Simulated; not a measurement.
Runs of the program on Cd2SeS. The structure is trigonal, space group P3m1 (No. 156). Conventional cell: a = 4.298 Å, b = 4.298 Å, c = 7.008 Å, α = 90.00°, β = 90.00°, γ = 120.00°. Cd (site symmetry 3m) is surrounded by 3 S at 2.60 Å and 1 Se at 2.69 Å. Around Cd (site symmetry 3m) lie 1 S at 2.58 Å and 3 Se at 2.66 Å. Around Se (site symmetry 3m) lie 4 Cd at 2.66 to 2.69 Å. S (site symmetry 3m) has 4 Cd at 2.58 to 2.60 Å as nearest neighbours. The cell comes from a database or a generator and needn't be the stable form of this composition.

```tsv
level	gap on the mesh (eV)	pressure (GPa)	largest force (eV/Å)
LDA	0.41	-4.8	0.02
r2SCAN	1.15	-1.7	0.02
PBE	0.68	(a)	0.04
PBEsol	(c)	-2.9	(b)
```

Alike in all rows: task band structure; potentials or basis all-electron LAPW, scalar-relativistic; no spin polarisation; cell as given; k mesh 7 × 7 × 4; cutoff (eV) 246; smearing fermi-dirac 0.05 eV; basis error allowed 0.002 eV/atom.

**Question.** Fill in the values left out.

**Answer.** (a) -0.3; (b) 0.03; (c) 0.56.

A k mesh can miss the band edges, and the runs leave out spin-orbit coupling on Cd, Se.

Time and hardware: 4 timed runs behind this (inputs of 4 atoms) needed 28 to 37 s of wall time each, on 2 threads of Intel Xeon Platinum 8488C (Sapphire Rapids). Of these: LDA band structure, 28 s; r2SCAN band structure, 37 s. This isn't a like-for-like benchmark. The hosts were shared, and the program was a development build.
